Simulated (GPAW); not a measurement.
**SrTe: single point with RPBE**

The system is SrTe.

```
CELL_PARAMETERS angstrom
4.08792 0.00000 0.00000
0.00000 4.08792 0.00000
0.00000 0.00000 4.08792
ATOMIC_POSITIONS crystal
Te 0.50000 0.50000 0.50000
Sr 0.00000 0.00000 0.00000
```

The cell comes from a database or a generator and needn't be the stable form of this composition.

| Quantity | Value |
| --- | --- |
| Program | GPAW 26.7.0 |
| Task | single point |
| Functional | RPBE |
| Potentials or basis | the program's PAW data sets (release 1.2.1) made for this functional |
| Cutoff | 600 eV |
| Basis | pw |
| k mesh | 7 × 7 × 7 |
| Occupations | gaussian, width 0.1 eV |
| Spin | no spin polarisation |

* Pressure: 1.5 GPa
* Band gap on the k mesh: 0.99 eV, direct

Levels at points of the mesh, in eV from the valence-band top:
| k point | band 4 | band 5 | band 6 | band 7 | band 8 | band 9 | band 10 | band 11 | band 12 |
| --- | --- | --- | --- | --- | --- | --- | --- | --- | --- |
| (0.00, 0.00, 0.00) | -17.84 | -10.85 | -0.59 | -0.59 | -0.59 | 1.17 | 1.17 | 1.99 | 4.83 |

Wall time 4.6 s on 1 thread of AMD EPYC 9R45 96-Core Processor (Zen 5) (shared host), peak memory 0.16 GiB.

Caveat: spin-orbit coupling is left out, which moves the levels of the heavy elements; an odd mesh through Γ misses points on the zone boundary, where band edges often lie.
